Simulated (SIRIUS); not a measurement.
Runs of SIRIUS 7.12.0 on BaH2. Symmetry: P6_3/mmc, No. 194, hexagonal system. Conventional cell: a = 4.462 Å, b = 4.462 Å, c = 6.055 Å, α = 90.00°, β = 90.00°, γ = 120.00°. Ba (site symmetry -6m2) has 3 H at 2.58 Å as nearest neighbours. Around H (site symmetry -3m) lie 6 Ba at 2.99 Å and 8 H at 2.99 to 3.03 Å. H (site symmetry -6m2) has 3 Ba at 2.58 Å as nearest neighbours. The cell comes from a database or a generator and needn't be the stable form of this composition.

| level | potentials or basis | cell | k mesh | gap on the mesh (eV) | pressure (GPa) |
| --- | --- | --- | --- | --- | --- |
| PBEsol | PseudoDojo 0.4.1 PBEsol standard (scalar relativistic) | atoms moved at random, drawn with an rms of 0.05 Å | 7 × 7 × 5 | 1.69 | -2.0 |
| LDA | PseudoDojo 0.4.1 PBE standard (scalar relativistic) | as given | 5 × 5 × 4 | 1.62 | -3.1 |
| PBEsol | PseudoDojo 0.4.1 PBE standard (scalar relativistic) | as given | 5 × 5 × 4 | 1.72 | -2.0 |
| PBEsol | PseudoDojo 0.4.1 PBEsol standard (scalar relativistic) | as given | 7 × 7 × 5 | (a) | -2.0 |

Alike in all rows: task single point; no spin polarisation; cutoff (eV) 983; smearing fermi-dirac 0.05 eV.

**Question.** Estimate the missing entries.

**Answer.** (a) 1.70.

Caveats: this release of the barium file is off; spin-orbit coupling is left out, which moves the levels of the heavy elements; an odd mesh through Γ misses points on the zone boundary, where band edges often lie; the potentials were made for another functional, which shifts forces and pressure (some runs).

A k mesh can miss the band edges, and the runs leave out spin-orbit coupling on Ba.

Wall time of the runs with 6 atoms in the input: LDA single point, 52 s; PBEsol single point (3 runs), 52 s to 5.2 min each. They ran on one thread of AMD EPYC 7R43 (Zen 3). The times give a sense of scale, and aren't a controlled comparison. The hosts were shared, so the times are rough.
